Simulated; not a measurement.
# Computed properties of LaRu2

```
La Ru
1.0
     0.00000    3.85500    3.85500
     3.85500    0.00000    3.85500
     3.85500    3.85500    0.00000
La Ru
2 4
Direct
  0.50000 0.50000 0.50000
  0.75000 0.75000 0.75000
  0.12500 0.12500 0.12500
  0.62500 0.12500 0.12500
  0.12500 0.12500 0.62500
  0.12500 0.62500 0.12500
```

Atom numbers follow the list: La1, La2, Ru3, Ru4, Ru5, Ru6.

The cell is COD entry 1523459, as deposited and not checked against the literature; nothing was relaxed.

Spin–orbit coupling is left out, though it moves levels of the heavy atoms by tenths of an eV or more.

Methods: DFT, PBE, all-electron LAPW, scalar-relativistic; DFT, PBE, PAW with the program's default frozen-core files, scalar-relativistic.

For LAPW: a Γ-centred 7×7×7 k mesh, Fermi–Dirac smearing of 0.08 eV, basis error target 1 meV/atom, no spin polarisation. PAW takes a cutoff of 420 eV at this cell. The runs share mesh, smearing and spin set-up. Values come from LAPW unless marked.

```json
{"Density of states at the Fermi level (0.2 eV bin)": "6.78 states/eV per cell", "Löwdin charges (with 0.26 e of the cell spilling out of the atomic basis, so their sizes and signs hang on that basis)": "La1 0.01, Ru3 0.06 e", "Bader charges (from the PAW run)": "La1 +1.23, Ru3 -0.61 e", "Volume per atom": "19.10 Å³"}
```

(1) Predict this quantity. Pressure at this cell.

(2) Give the computed value. Band gap.

Results:

(1) 2.5 kbar.

(2) none: bands cross the Fermi level, a metal.

Time and hardware: of two timed runs behind this (inputs of 6 atoms), the shorter needed 35 s of wall time and the longer 2.2 min, on 2 threads of Intel Xeon Platinum 8259CL (Skylake/Cascade Lake). Launch command: `dft run input.yaml --threads 2 --pin off --max-ram 6144MiB --backend cpu --events-out ev --progress --plain --runs-dir out`. The hosts were shared, so the times are rough. The program was a development build.
